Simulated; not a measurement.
# Ti$_{5}$Sn$_{3}$: reading a single point

```
Sn Ti
1.0
     8.09239    0.00000    0.00000
    -4.04619    7.00821    0.00000
     0.00000    0.00000    5.48340
Sn Ti
6 10
Direct
  0.60000 0.00000 0.25000
  0.60000 0.60000 0.75000
  0.00000 0.60000 0.25000
  0.40000 0.00000 0.75000
  0.40000 0.40000 0.25000
  0.00000 0.40000 0.75000
  0.33330 0.66670 0.00000
  0.66660 0.33330 0.50000
  0.66670 0.33330 0.00000
  0.33340 0.66670 0.50000
  0.23000 0.00000 0.25000
  0.23000 0.23000 0.75000
  0.00000 0.23000 0.25000
  0.77000 0.00000 0.75000
  0.77000 0.77000 0.25000
  0.00000 0.77000 0.75000
```

Method: PBE, no spin polarisation; PAW, plane waves to 420 eV, 5×5×6 Γ-centred mesh, fermi-dirac occupations (width 0.0737 eV), atoms fixed.

(1) What happens at the Fermi level?

(2) Is it stable against the elements?

(3) Which atom feels the largest force, and which way?

(4) How is the charge shared?

(5) Describe some of the short contacts.

Origin: a database entry at a rescaled volume.

Answers

(1) It is a metal, with about 16 states/eV a cell as the mean within 0.25 eV of the Fermi level, mostly Ti d (91 %).

(2) -0.34 eV an atom against the elements' usual phases (free molecules for gases, crystals otherwise, with no correction for O₂ or N₂), so it is bound against them; other compounds may still compete. Relaxing would lower it.

(3) The largest is on Sn2 (and as large on other atoms): 0.41 eV/Å, components (0.21, 0.36, 0.00). It makes 35° with the line to a nearest neighbour, Ti16 at 2.81 Å, pointing towards it.

(4) Bader charges in e: Ti +0.86 to +0.90, Sn -1.46. In the mean Ti gives up most and Sn takes most.

(5) Ti–Ti at 2.74 Å: least valence density 0.27 e/Å³ and ELF 0.32 there. Sn–Ti at 2.81 Å: least valence density 0.23 e/Å³ and ELF 0.19 there. Sn–Sn at 3.18 Å: least valence density 0.20 e/Å³ and ELF 0.35 there. These are pseudo-fields; inside the PAW spheres they differ from the all-electron ones.

Cost: the run behind this (16 atoms in its input) took 3.5 min (wall time) on one thread (processor not recorded). The program was a development build.
